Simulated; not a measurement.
# MnSb (P6_3/mmc): settings compared

One crystal, MnSb, is run at these levels: PBEsol+D4, RPBE+D4, RPBE+D3(BJ); tasks: relaxation of cell and atoms.

Program: an electronic-structure code. These are calculated values, not measurements. Logs are shortened: lines on timing, memory, paths and dates and some standing lists are left out, and cuts for length are marked.

**1. The structure**

It takes space group P6_3/mmc (No. 194, hexagonal). The conventional cell has a = 4.150 Å, b = 4.150 Å, c = 5.780 Å, α = 90.00°, β = 90.00°, γ = 120.00°. Around Sb (site symmetry -6m2) lie 6 Mn at 2.80 Å. Mn (site symmetry -3m) is surrounded by 6 Sb at 2.80 Å and 2 Mn at 2.89 Å.

**2. Relaxation of cell and atoms, PBEsol+D4, collinear spin, ferromagnetic start**

Input file input.yaml:

```yaml
crystal:
  lattice:
    - [4.15, 0.0, 0.0]
    - [-2.075, 3.5940054257, 0.0]
    - [0.0, 0.0, 5.78]
  atoms:
    - { symbol: Sb, position: [0.6666666667, 0.3333333333, 0.75] }
    - { symbol: Sb, position: [0.3333333333, 0.6666666667, 0.25] }
    - { symbol: Mn, position: [0.0, 0.0, 0.5], spin: 4.0 }
    - { symbol: Mn, position: [0.0, 0.0, 0.0], spin: 4.0 }
hamiltonian:
  xc: pbesol
  pseudopotentials: { kind: paw }
  dispersion: d4
magnetization:
  spin_polarized: true
kpoints:
  mp_grid: { grid: [7, 7, 5] }
scf:
  occupations: { method: fermi_dirac, width: 0.05 }
output:
  forces: true
  stress: true
  write_density: true
  write_potential: true
  elf: true
  volumetric_format: npy
relax:
  f_tol: 0.01
  max_steps: 40
  cell: { stress_tol: 0.05 }
```

Potentials or basis: built-in PAW.

Command:

```sh
dft run input.yaml --threads 2 --pin off --max-ram 5632MiB --backend cpu --events-out ev --progress --plain --runs-dir out
```

The program printed:

```text
Warning: RAYON_NUM_THREADS=2 ignored (pool sized by the plan → 2); use --threads N
Engine: dft, x86_64-unknown-linux-gnu
Pseudopotentials: kind: paw
Pseudopotential: Sb, paw, valence charge 15, recommended cutoff 420 eV (normal), Sb.paw
Pseudopotential: Mn, paw, valence charge 15, recommended cutoff 420 eV (normal), Mn.paw
Functional definition: PBEsol
  exchange = pbesol_x
  correlation = pbesol_c
Crystal: 4 atoms, lattice volume = 86.209 Å³
Basis set: ecut = 420 eV, 1657 PW (Γ), exchange–correlation on 60×60×80 points (8 copies of the dense FFT grid, shifted against one another)
Bands: 41, of which v1, the nominal top of the filled ones, is band 30 counted from 1 (29 counted from 0)
Symmetry: 24 space group operations
Space group: P63/mmc (ITA 194), of the structure as read, at distance tolerance 4.4e-5 Å
Magnetic group: BNS 194.263 (UNI 1493), of the structure as read, at distance tolerance 4.4e-5 Å
k-points: 24 of 245
Non-local potential: Sb, projectors of the file, l = 0: 2, l = 1: 2, l = 2: 2, l = 3: 2
Non-local potential: Mn, projectors of the file, l = 0: 3, l = 1: 2, l = 2: 3, l = 3: 1
PAW form: soft (Blöchl's): semilocal exchange-correlation on the pseudo side does not see the compensation charge
PAW frozen core: Sb, regenerated for the run's functional, and the local potential with it (the file was generated under x = pbe(κ = 0.804, μ = 0.2195149727645171), c = pbe(β = 0.06672455060314922))
PAW frozen core: Mn, regenerated for the run's functional, and the local potential with it (the file was generated under x = pbe(κ = 0.804, μ = 0.2195149727645171), c = pbe(β = 0.06672455060314922))
PAW one-centre angular grid: Sb, 590 points (default); XC on 64 Gauss nodes
PAW one-centre angular grid: Mn, 590 points (default); XC on 64 Gauss nodes
Initial density: superposition of atomic densities (chi_scale 0.1, normalization cell)
Starting moments: Σ|m| = 8 μB on 2 of 4 sites
Initial wavefunctions: pseudopotential atomic-orbital guess
Functional: x = pbesol(κ = 0.804, μ = 0.12345679012345678), c = pbesol(β = 0.046)
iter 1 solved again at ethr=6.74e-4 eV; its pass at ethr=3.10e-3 eV (dr2=4.05e-1 eV) is discarded
SCF iter   1: F=—  HF=-20553.233461 eV  |F-HF|=—  |Δ(HF+E_count)|=         —  Δρ=1.50e-2 (↑1.13e-2 ↓1.50e-2)  dr2=4.11e-1  dr2_m=6.27e-2  M=7.239 μB ∫|m|=7.926 μB  β_m=0.30  ethr=6.74e-4  ⟨swp⟩=1.5  Hψ=10361  notcnv=0
Mixer restart at iter 1: flushing history
preconditioner: auto → Kerker (q_TF=auto, 2.568 Å⁻¹)  [metal: Δε(μ)=0.061 eV  Ē_g=7.441 eV  σ=0.050 eV  W_gap=0.29  n_scr=22 (ndim 8)  ℏωp=19.6 eV  f_vac=0.000  D(μ)=1.78/eV (n_scr^D=8)]
spin=Collinear: Kerker preconditioning applied to the charge; magnetization (m = ρ↑ − ρ↓) channel mixes plain (no charge-response kernel on spin).
SCF iter   2: F=—  HF=-20553.566123 eV  |F-HF|=—  |Δ(HF+E_count)|=   3.33e-1  Δρ=1.33e-2 (↑8.82e-3 ↓1.33e-2)  dr2=3.99e-1  dr2_m=3.77e-2  M=7.161 μB ∫|m|=7.889 μB  β_m=0.65  ethr=6.74e-4  ⟨swp⟩=2.0  Hψ=2459  notcnv=0
[... 99 lines left out ...]
Free energy (F): -20554.742877 eV
Harris-Foulkes:  -20554.742877 eV  (|F-HF|=7.28e-12)
Internal energy: -20554.714717 eV  (E = F + TS)
E sigma→0 (E₀):  -20554.728797 eV
Entropy (-TS):   -0.028161 eV (-7.040 meV/atom)
Fermi energy:    14.790046 eV
--- Per-component energies (eV) ---
  E_band       = -678.299026
  E_kinetic    = 1034.555321
  E_local      = -6832.402662  (includes V_loc(G=0)·N_el)
  E_nonlocal   = 1224.972758
  E_hartree    = 2991.077964
  E_xc         = -503.463393
  E_vxc        = -487.294553  (∫ρ·V_xc dr)
  E_paw        = -11549.944174  (= ΣΔE_a)
  E_vpaw       = -1600.286026  (= ΣTr[D̂ρ^β])
  E_aug_tail   = -0.000024  (compensation charges beyond the density's cutoff)
  E_ewald      = -6919.377854
  E_disp       = -1.135666  (pairwise vdW)
  E_core_change = 1.003015  (= ΣΔE_core)
  E_smearing   = -0.028161  (= −TS)
  E_closure    = -0.000000  (closes the sum)
  Σ components = -20554.742877   (vs F -20554.742877, Δ=0.00e0)
--- Forces (eV/Å), atoms counted from 1 ---
  atom   1  Sb     0.00000000    -0.00000000    -0.00000000
  atom   2  Sb    -0.00000000     0.00000000     0.00000000
  atom   3  Mn     0.00000000     0.00000000     0.00000000
  atom   4  Mn     0.00000000    -0.00000000    -0.00000000
  max |Σ_I F_I| component: 9.25e-18 eV/Å
--- Stress (GPa, compression-positive) ---
       -0.004699       0.000000       0.000000
       -0.000000      -0.004699      -0.000000
        0.000000       0.000000      -0.014171
  P = ⅓ Tr σ = -0.0079 GPa (-0.079 kbar)
--- Band table (eV; the first three rows and the last of 48) ---
  k-point 0 ↑: bands = ["-65.5421", "-65.5230", "-34.5375", "-34.5375", "-34.5186", "-34.5186", "-34.3334", "-34.1499", "-14.2237", "-14.2237", "-14.1877", "-14.1805", "-14.1750", "-14.1750", "-14.1661", "-14.1661", "-14.1620", "-14.1620", "2.0798", "6.0530", "8.4214", "10.5421", "10.5421", "11.4897", "11.9108", "11.9108", "12.4119", "12.4119", "13.4448", "13.4448", "15.2305", "15.4349", "15.4349", "17.8269", "17.8269", "17.9466", "18.1482", "20.9033", "20.9033", "20.9717", "22.8720"]
  k-point 1 ↑: bands = ["-65.5403", "-65.5249", "-34.5357", "-34.5357", "-34.5204", "-34.5204", "-34.3160", "-34.1676", "-14.2201", "-14.2201", "-14.1869", "-14.1830", "-14.1830", "-14.1811", "-14.1623", "-14.1623", "-14.1613", "-14.1613", "2.2866", "5.1486", "9.5336", "10.6813", "10.6813", "11.6188", "12.0074", "12.0074", "12.1930", "12.1930", "13.1321", "13.1321", "14.9471", "15.9220", "15.9220", "17.1612", "17.7580", "17.7580", "18.3551", "20.7383", "20.7383", "21.2584", "22.0610"]
  k-point 2 ↑: bands = ["-65.5355", "-65.5296", "-34.5310", "-34.5310", "-34.5251", "-34.5251", "-34.2704", "-34.2137", "-14.2102", "-14.2102", "-14.1966", "-14.1966", "-14.1850", "-14.1827", "-14.1601", "-14.1601", "-14.1599", "-14.1599", "2.8988", "3.8858", "11.0770", "11.0770", "11.1693", "11.6484", "11.6484", "11.8060", "12.2764", "12.2764", "12.6666", "12.6666", "14.6368", "15.4731", "16.7904", "16.7904", "17.4609", "17.4609", "19.3881", "20.6280", "20.6280", "20.8058", "21.0499"]
  k-point 23 ↓: bands = ["-62.6811", "-62.6746", "-31.6609", "-31.6599", "-31.6539", "-31.6531", "-31.6221", "-31.5586", "-14.2337", "-14.2328", "-14.2306", "-14.2124", "-14.1952", "-14.1941", "-14.1820", "-14.1806", "-14.1781", "-14.1751", "4.9662", "5.2103", "9.4320", "9.4513", "10.2906", "11.1083", "13.0901", "13.1238", "14.5124", "14.9147", "15.1054", "15.1928", "15.5834", "15.5864", "16.0451", "16.2031", "18.7916", "19.4619", "21.8062", "22.0815", "22.6902", "22.8123", "23.3519"]
--- Relaxed structure (5 steps of the walk, 5 accepted, 1 SCFs on fresh bases) ---
  F+E_penalty+E_count = -20554.74287741 eV   max|allowed force component| = 9.252e-17 eV/Å   (the final SCF, on the basis selected at the relaxed cell)
  cell:  # Å, volume = 72.7167 Å³
    - [3.953059544211889, 2.4123617353017794e-34, 0.0]
    - [-1.9765297721059445, 3.4234499879600304, 0.0]
    - [0.0, 0.0, 5.3732486685954015]
  atoms:
    - { symbol: Sb, position: [0.6666666666666666, 0.33333333333333326, 0.75] }
    - { symbol: Sb, position: [0.33333333333333326, 0.6666666666666666, 0.25] }
    - { symbol: Mn, position: [2.0820831200977096e-35, -4.108358546532195e-34, 0.5] }
    - { symbol: Mn, position: [-1.815397329482786e-34, 2.0541792732660966e-34, 6.33940838119789e-90] }
```

v_z.tsv:

```text
# z_ang	v_es[eV]	v_tot_up[eV]	v_tot_dn[eV]
# format = dft-planar-average/11
# xc	pbesol
# density_cutoff_ev	1680
# datasets	Sb=:simpson_from_first_knot:soft:shift=-1269804	Mn=:simpson_from_first_knot:soft:shift=-858434
# lattice	3.953059544	0.000000000	0.000000000
# lattice	-1.976529772	3.423449988	0.000000000
# lattice	0.000000000	0.000000000	5.373248669
# sites	4
# site	51	1.976529772	1.141149996	4.029936501
# site	51	-0.000000000	2.282299992	1.343312167
# site	25	0.000000000	-0.000000000	2.686624334
# site	25	-0.000000000	0.000000000	0.000000000
0.000000	6.778578e0	-5.172068e0	-4.621925e0
0.149257	6.887669e0	-4.998920e0	-4.441707e0
0.298514	7.124091e0	-4.604353e0	-4.038827e0
0.447771	7.409481e0	-4.131205e0	-3.591432e0
0.597028	7.791086e0	-3.595935e0	-3.155077e0
0.746285	8.216413e0	-3.117855e0	-2.855687e0
[... 28 lines left out ...]
5.074735	7.124091e0	-4.604353e0	-4.038827e0
5.223992	6.887669e0	-4.998920e0	-4.441707e0
```

Run time: 23 s. Hardware: 2 threads of Intel Xeon 6975P-C (Granite Rapids), shared host; peak memory 0.54 GiB.

Results:

```yaml
Free_energy: -20554.7429 eV
Relaxed_volume: 18.18 Å³/atom
Relaxed_cell: a = 3.953 Å, b = 3.953 Å, c = 5.373 Å, α = 90.00°, β = 90.00°, γ = 120.00°
Space_group_after_relaxing_to_0.05_Å: P6_3/mmc (No. 194)
Energy_gained_by_relaxing: 107.8 meV/atom
Ionic_steps: 6
Pressure_after_relaxing: 0.0 GPa
Band_gap_on_the_k_mesh: none (metal or under the smearing width)
Net_moment: 5.35 μB per cell
Absolute_moment: 5.95 μB per cell
Site_moments: Sb -0.08; Mn +2.68 μB
```

Step by step:
```
step  energy change (eV)  largest force (eV/Å)  volume (Å³)
   1              0.0000                0.0000        86.21
   2             -0.4123                0.0000        75.25
   3             -0.4336                0.0000        72.02
   4             -0.4351                0.0000        72.81
   5             -0.4351                0.0000        72.72
   6             -0.4312                0.0000        72.72
```

Final structure:
```xyz
4
Lattice="3.9531 0.0000 0.0000 -1.9765 3.4234 0.0000 0.0000 0.0000 5.3732" Properties=species:S:1:pos:R:3 pbc="T T T"
Sb    1.9765    1.1411    4.0299
Sb    0.0000    2.2823    1.3433
Mn    0.0000    0.0000    2.6866
Mn    0.0000    0.0000    0.0000
```

Caveat: the volume moved by over 15 %; the plane-wave basis is chosen anew once the cell has moved, so the energies of steps on either side of that aren't comparable; the volume moved by -16 % from the deposited cell, more than functionals usually miss; only a ferromagnetic start was run, and an antiferromagnetic order may lie lower in energy; pairwise dispersion overbinds metals, which lowers pressure and volume; the PAW data sets come from PBE, with cores solved anew for the run's functional, which leaves a small shift of forces and pressure. Spin-orbit coupling is left out, which matters for the levels of Sb.

**3. Relaxation of cell and atoms, RPBE+D4, collinear spin, ferromagnetic start**

input.yaml, as its differences from that of step 2:

```diff
@@ -11,3 +11,3 @@
 hamiltonian:
-  xc: pbesol
+  xc: rpbe
   pseudopotentials: { kind: paw }
```

Potentials or basis: built-in PAW.

Command:

```sh
dft run input.yaml --threads 2 --pin off --max-ram 5632MiB --backend cpu --events-out ev --progress --plain --runs-dir out
```

Wall time 24 s (2 threads of Intel Xeon 6975P-C (Granite Rapids), shared host); peak memory 0.52 GiB.

The run converged. Its results:

- Free energy: -20796.9345 eV
- Relaxed volume: 19.10 Å³/atom
- Relaxed cell: a = 4.000 Å, b = 4.000 Å, c = 5.515 Å, α = 90.00°, β = 90.00°, γ = 120.00°
- Space group after relaxing (to 0.05 Å): P6_3/mmc (No. 194)
- Energy gained by relaxing: 52.6 meV/atom
- Ionic steps: 6
- Pressure after relaxing: 0.0 GPa
- Band gap on the k mesh: none (metal or under the smearing width)
- Net moment: 6.01 μB per cell
- Absolute moment: 6.79 μB per cell
- Site moments: Sb -0.10; Mn +3.05 μB

The path:
```
step  energy change (eV)  largest force (eV/Å)  volume (Å³)
   1              0.0000                0.0000        86.21
   2             -0.2091                0.0000        75.04
   3             -0.2138                0.0000        76.88
   4             -0.2146                0.0000        76.45
   5             -0.2146                0.0000        76.41
   6             -0.2103                0.0000        76.41
```

Final structure:
```
Sb Mn
1.0
     3.99984    0.00000    0.00000
    -1.99992    3.46396    0.00000
     0.00000    0.00000    5.51485
Sb Mn
2 2
Cartesian
  1.9999 1.1547 4.1361
  0.0000 2.3093 1.3787
  0.0000 0.0000 2.7574
  0.0000 0.0000 0.0000
```

Levels at points of the mesh, in eV from the Fermi level:
Spin up:
```csv
k point,band 30,band 31,band 32,band 33,band 34,band 35,band 36,band 37
"(0.00, 0.00, 0.00)",-1.66,-0.03,0.59,0.59,2.74,2.74,3.11,3.19
```
Spin down:
```
           k point  band 23  band 24  band 25  band 26  band 27  band 28  band 29  band 30  band 31  band 32
(0.00, 0.00, 0.00)    -2.92    -1.33    -0.33    -0.33     0.07     0.07     0.69     0.69     1.43     1.43
```

Caveat: the plane-wave basis is chosen anew once the cell has moved, so the energies of steps on either side of that aren't comparable; the volume moved by -11 % from the deposited cell, more than functionals usually miss; only a ferromagnetic start was run, and an antiferromagnetic order may lie lower in energy; pairwise dispersion overbinds metals, which lowers pressure and volume; the PAW data sets come from PBE, with cores solved anew for the run's functional, which leaves a small shift of forces and pressure. The run has no spin-orbit coupling, so splittings on Sb are missing.

(Part 1 of 2 ends here.)
